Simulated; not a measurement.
Theory: DFT PBE, scalar-relativistic, plane waves, PAW.

Plane waves to 420 eV, a k mesh through Γ of 8×12×6 on the computed 6-atom cell and Gaussian smearing (0.05 eV); no spin polarisation.

```
CELL_PARAMETERS angstrom
5.30099 0.00000 0.24426
0.00000 2.69525 0.00000
0.07583 0.00000 6.12206
ATOMIC_POSITIONS crystal
P 0.23562 0.00000 0.39961
P 0.76438 0.00000 0.60039
As 0.69390 0.50000 0.12849
As 0.30610 0.50000 0.87151
Ru 0.50000 0.50000 0.50000
Ru 0.00000 0.00000 0.00000
```

Q: Is this geometry at equilibrium? Which atom feels the largest force?

A: It isn't. Atom 1 (P) feels (-10.22, 0.00, -5.03) eV/Å, 11.393 eV/Å in size, and symmetry-related atoms feel the same size.

Q: Give all forces and the stress.

A:
```json
{"atom": "P1", "Fx": "-10.225", "Fy": "0.000", "Fz": "-5.026"}
{"atom": "P2", "Fx": "10.225", "Fy": "0.000", "Fz": "5.026"}
{"atom": "As3", "Fx": "-4.662", "Fy": "0.000", "Fz": "0.642"}
{"atom": "As4", "Fx": "4.662", "Fy": "0.000", "Fz": "-0.642"}
{"atom": "Ru5", "Fx": "0.000", "Fy": "0.000", "Fz": "0.000"}
{"atom": "Ru6", "Fx": "0.000", "Fy": "0.000", "Fz": "0.000"}
```
Stress (GPa, compression positive):
```
64.53  0.00 -5.27
 0.00 78.54  0.00
-5.27  0.00 17.16
```

Run time: the PBE single point behind this (6 atoms in its input) took 62 s on one thread (processor not recorded). The command was `dft run input.yaml --threads 1 --pin off --max-ram 1331MiB --backend cpu --events-out ev --progress --plain --runs-dir out`. The program was a development build.
